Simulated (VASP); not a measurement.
Write the native input for VASP 6.6.1 that does the following.

- Task: single point
- Functional: PBEsol
- Potentials or basis: VASP PAW PBE potentials, release 64 (Ca_sv, H, O)
- Cutoff: 520 eV
- k mesh: 6 × 6 × 4
- Occupations: gaussian, width 0.01 eV
- Spin: no spin polarisation
- Dipole correction: no
- Further INCAR settings: ALGO = Normal; EDIFF = 1e-06; NBANDS = 20

The structure of CaH2O2 (Portlandite) lies in POSCAR:

```
CaH2O2
1.0
    3.6206227748      0.0000000000      0.0000000000
   -1.8103113874      3.1355511248      0.0000000000
    0.0000000000      0.0000000000      4.9542709521
Ca H O
1 2 2
Direct
    0.0000000000      0.0000000000      0.0000000000
    0.3333333333      0.6666666667      0.5715000000
    0.6666666667      0.3333333333      0.4285000000
    0.3333333333      0.6666666667      0.7659000000
    0.6666666667      0.3333333333      0.2341000000
```

These files were run (other wordings do the same):

INCAR

```
PREC = Accurate ; ENCUT = 520
EDIFF = 1E-6 ; ISMEAR = 0
SIGMA = 0.01 ; LREAL = F
LASPH = T ; NELM = 100
ALGO = Normal ; ISIF = 2
LWAVE = F ; LCHARG = F
GGA = PS ; NBANDS = 20
```

KPOINTS

```
regular mesh
0
Gamma
  6 6 4
```

Potentials or basis: VASP PAW PBE potentials, release 64 (Ca_sv, H, O).

Launch:

```console
$ cat potpaw_PBE.64/Ca_sv/POTCAR potpaw_PBE.64/H/POTCAR potpaw_PBE.64/O/POTCAR > POTCAR
$ mpirun -np 1 vasp_std > vasp.out
```

Results of the run:

The pressure is -1.7 GPa and the largest force is 0.897 eV/Å. The band gap on the k mesh is 3.98 eV, direct.

Caveat: the PAW data sets were made with another functional, which shifts forces and pressure a little.

It took 27 s on 1 thread of Intel(R) Xeon(R) Platinum 8259CL CPU @ 2.50GHz (Skylake/Cascade Lake) (shared host), peak memory 0.19 GiB.
